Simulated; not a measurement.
Space group Pm-3m (No. 221). a = 3.303 Å, b = 3.303 Å, c = 3.303 Å, α = 90.00°, β = 90.00°, γ = 90.00°
| atom | site | symmetry | x | y | z |
| --- | --- | --- | --- | --- | --- |
| Sc | 1b | m-3m | 0.5000 | 0.5000 | 0.5000 |
| Pt | 1a | m-3m | 0.0000 | 0.0000 | 0.0000 |

Equation of state of this ScPt structure (not necessarily the ground state), with shape and atoms relaxed at each volume where symmetry leaves them free. It has no gap at any of these volumes. Method: DFT PBE, scalar-relativistic, plane waves, PAW.

Cutoff 420 eV; k points 14×14×14 on the computed 2-atom cell (Γ-centred); Gaussian smearing, width 0.10 eV; no spin polarisation.

```tsv
V (Å³/atom)	E − E(largest V) (meV/atom)	P (GPa)
15.861	74.70	23.24
16.402	8.86	15.96
16.943	-34.29	9.76
17.484	-58.11	4.48
18.024	-65.46	-0.01
18.565	-58.78	-3.83
19.106	-40.19	-7.07
19.827	0.00	-10.63
```

Q: Fit a third-order Birch–Murnaghan equation to E(V).

A: V0 = 18.02 Å³/atom, B0 = 138 GPa, B0' = 4.4.

Spin-orbit coupling is left out, which matters for the bands of heavy elements.

Wall time of the runs with 2 atoms in the input, where recorded: PBE single point (7 runs), 3.5 to 5.4 s each; PBE cell relaxation, 32 s. They ran on one thread of Intel Xeon Platinum 8375C (Ice Lake). Each time covers all that its run computed. The hosts were shared with other jobs. The program was a development build.
